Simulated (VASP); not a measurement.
The system is Ti2FeS4 (Heideite).

```
CELL_PARAMETERS angstrom
6.66979 -1.71850 0.00000
6.66979 1.71850 0.00000
-2.64731 0.00000 5.33197
ATOMIC_POSITIONS crystal
Ti 0.25000 0.25000 0.25000
Ti 0.75000 0.75000 0.75000
Fe 0.00000 0.00000 0.00000
S 0.37500 0.37500 0.04167
S 0.62500 0.62500 0.95833
S 0.87500 0.87500 0.54167
S 0.12500 0.12500 0.45833
```

Program: VASP 6.6.1. Alike in all runs: task electric field gradients; potentials or basis VASP PAW PBE potentials, release 64 (Ti_sv, Fe, S); cell as given; k mesh 10 × 10 × 6; cutoff (eV) 520; smearing fermi-dirac 0.05 eV.

Problem. Order these runs on this cell by their pressure, lowest first.
A. level PBEsol+U; spin collinear, ferromagnetic start; U Fe d U = 2 eV
B. level PBEsol; spin collinear, ferromagnetic start
C. level PBEsol; spin off

Solution. C (-13.6 GPa), B (-9.2 GPa), A (-7.7 GPa).

Caveats: the PAW data sets were made with another functional, which shifts forces and pressure a little; a cell with one magnetic atom can't hold antiferromagnetic order, which such compounds often take (some runs).

Cost: 3 timed runs behind this (inputs of 7 atoms) took 34 min to 2.1 h of wall time each, on one MPI rank of Intel Xeon Platinum 8488C (Sapphire Rapids). Launch command: `mpirun -np 1 vasp_std > vasp.out`. The hosts were shared with other jobs.
